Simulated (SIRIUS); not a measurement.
## Zr: energy against volume and a worked fit

The structure is cubic, space group Im-3m (No. 229). Conventional cell: a = 3.620 Å, b = 3.620 Å, c = 3.620 Å, α = 90.00°, β = 90.00°, γ = 90.00°. Around Zr (site symmetry m-3m) lie 8 Zr at 3.14 Å.

This isn't the form of Zr at room conditions, which is hcp.

The cell was scaled at fixed shape and fractions and run with SIRIUS, all-electron FP-LAPW, apw+lo standard; BLYP, k mesh 10 × 10 × 10 on the cell of 1 atom, fermi-dirac occupations of 0.05 eV, no spin polarisation, no spin-orbit coupling. Energies are those that the program minimises, any entropy of the smearing included. For a metal such a mesh isn't converged to the digits shown.

```tsv
V (Å³/atom)	energy over the lowest row (meV/atom)
22.2958	18.63
22.7702	6.83
23.2446	?
23.7190	0.00
24.1933	4.29
24.6677	12.66
25.1421	25.12
```

Fit the third-order Birch-Murnaghan form, give V0, B0 and B′, and predict the energy left open.

With y = (V0/V)^(2/3), E = E0 + (9 V0 B0/16) [(y - 1)³ B′ + (y - 1)² (6 - 4y)]. Least squares through the rows shown give V0 = 23.5457 Å³/atom, E0 = -0.24 meV, B0 = 83.52 GPa (1 eV/Å³ = 160.218 GPa) and B′ = 3.85, with a largest miss of 0.09 meV, so B0 and B′ are loose. At V = 23.2446 the form with these constants gives 0.78 meV; the run gave 0.71 meV an atom.

The fitted minimum lies slightly below the central volume of the scan, which is why the largest expansion costs more than the largest compression. Measured from the minimum itself, the curve has the usual anharmonic shape, steeper on compression. The equilibrium reflects a balance: the partly filled 4d band, with mainly bonding states occupied, pulls the atoms together, while the kinetic energy of the sp electrons and overlap with the semicore shells resist compression. BLYP probably places this balance at too large a volume, since its correlation part doesn't recover the uniform electron gas and tends to underbind transition metals.

The predicted 0.78 meV against the computed 0.71 meV supports interpolation near the minimum, but a point so close to it hardly tests the pressure derivative. A smooth minimum under uniform scaling also doesn't make bcc Zr mechanically stable: the phase owes its existence at high temperature largely to vibrational entropy and anharmonicity, and the shear and shuffle distortions that lead towards hcp are not sampled here.

Timing: the BLYP equation of state behind this took 2.8 min (wall time) on one thread of Arm Neoverse V1. The host was shared with other jobs.
